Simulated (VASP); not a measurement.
Wanted: the native input for a VASP 6.6.1 run.

| Quantity | Value |
| --- | --- |
| Task | relaxation of cell and atoms |
| Functional | PBE |
| Dispersion | D3(BJ) |
| Potentials or basis | VASP PAW PBE potentials, release 64 (Co, Ge_d) |
| Cutoff | 600 eV |
| k mesh | 8 × 8 × 8 |
| Occupations | methfessel-paxton, width 0.1 eV |
| Spin | no spin polarisation |
| Further INCAR settings | ALGO = Normal; EDIFF = 1e-07; IBRION = 2; EDIFFG = -0.005; NSW = 90; ISIF = 3 |

The structure of CoGe lies in POSCAR:

```
CoGe                                    
1.0
    4.5786763478     -0.0000000000      0.0000000000
    0.0000000000      4.5786763478     -0.0000000000
   -0.0000000000      0.0000000000      4.5786763478
  Co              Ge            
     4     4
Direct
     0.1392388946299487    0.1392388946299487    0.1392388946299487
     0.3607611053700515    0.8607611053700512    0.6392388946299488
     0.6392388946299488    0.3607611053700515    0.8607611053700512
     0.8607611053700512    0.6392388946299488    0.3607611053700515
     0.8404998996904838    0.8404998996904838    0.8404998996904838
     0.6595001003095162    0.1595001003095164    0.3404998996904836
     0.3404998996904836    0.6595001003095162    0.1595001003095164
     0.1595001003095164    0.3404998996904836    0.6595001003095162
```

The cell is a database's computed one.

These files were run (other wordings do the same):

INCAR

```
ALGO     = Normal         # electronic algorithm
EDIFF    = 1E-7           # SCF threshold, eV
EDIFFG   = -0.005         # ionic threshold
ENCUT    = 600            # plane-wave cutoff, eV
GGA      = PE             # functional
IBRION   = 2              # ionic algorithm
ISIF     = 3              # what is computed and relaxed
ISMEAR   = 1              # smearing method
IVDW     = 12             # dispersion correction
KPAR     = 4            
LASPH    = T              # aspherical terms in the spheres
LCHARG   = F              # write CHGCAR
LREAL    = F              # projectors in reciprocal space
LWAVE    = F              # write WAVECAR
NELM     = 80             # most SCF steps
NSW      = 90             # ionic steps
PREC     = Accurate       # precision mode
SIGMA    = 0.1            # smearing width, eV
```

KPOINTS

```
k-points
0
Gamma
  8 8 8
```

Potentials or basis: VASP PAW PBE potentials, release 64 (Co, Ge_d).

The run is started by

```console
$ cat potpaw_PBE.64/Co/POTCAR potpaw_PBE.64/Ge_d/POTCAR > POTCAR
$ mpirun -np 4 vasp_std > vasp.out
```

Results of the run:

The relaxed volume is 12.01 Å³/atom. The relaxed cell is a = 4.580 Å, b = 4.580 Å, c = 4.580 Å, α = 90.00°, β = 90.00°, γ = 90.00°, the space group after relaxing (to 0.05 Å) is P2_13 (No. 198) and the energy gained by relaxing is 0.0 meV/atom. The ionic steps are 3. The pressure after relaxing is 0.0 GPa. The largest force after relaxing is 0.005 eV/Å, the band gap on the k mesh is none (metal or under the smearing width) and the dispersion energy per atom is -0.463 eV.

Caveat: pairwise dispersion overbinds metals, which lowers pressure and volume.

Wall time 110 s on 4 MPI ranks on AMD EPYC 9R45 96-Core Processor (Zen 5), with other jobs on the host, peak memory 0.39 GiB a rank.
